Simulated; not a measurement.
# AgAu under pressure: fit and missing row

AgAu, P-6m2, a = 2.930 Å, c = 4.815 Å. The structure is a Materials Project entry; whether it is the stable form wasn't checked. The program: PBE, PAW, 420 eV, Γ-centred 18×18×10 mesh on 2 atoms, Gaussian smearing 0.10 eV; no spin polarisation. Cell and atoms are relaxed at each pressure, and no other structure is tried, so the rows at high pressure may lie past a change of phase.

| V (Å³/atom) | P (GPa) |
| --- | --- |
| ? | 60.00 |
| 15.186 | 29.94 |
| 16.209 | 14.98 |
| 16.867 | 7.99 |
| 17.465 | 2.99 |
| 17.900 | 0.00 |
| 18.433 | -3.05 |

Question: Take V0 = 17.900 Å³/atom, fit the third-order Birch–Murnaghan form to the other rows, and predict the missing volume.

Answer: With the Eulerian strain f = ½[(V0/V)^(2/3) − 1] and y = P/[3f(1 + 2f)^(5/2)], the form is the line y = B0 + 1.5 B0 (B0′ − 4) f. Rows (f, y): 0.05793, 131.0; 0.03420, 123.7; 0.02021, 119.4; 0.00827, 115.7; -0.00969, 110.2. Means f = 0.02218, y = 120.00; Σ(Δf)² = 0.002636, ΣΔfΔy = 0.8110; the slope is their ratio. y = 113.2 + 307.7 f GPa, so B0 = 113.2 GPa and B0′ = 4 + 2 × (307.7)/(3 × 113.2) = 5.81. P = 60.00 GPa is met at f = 0.09241 (y = 141.63), so V = V0 (1 + 2f)^(−3/2) = 13.879 Å³/atom. The run gave 13.875 Å³/atom, so the fit is 0.004 Å³/atom too high, a small miss on the scale of the series. The form still works here, 91 % of the fitted range beyond its end.

Spin–orbit coupling is left out, which can shift energies with elements as heavy as these.

Cost: 7 of the runs behind this (inputs of 2 atoms) needed 25 to 55 s of wall time each (median 30 s), on one thread (processor not recorded). Of these: PBE cell relaxation, 55 s. The program was a development build.
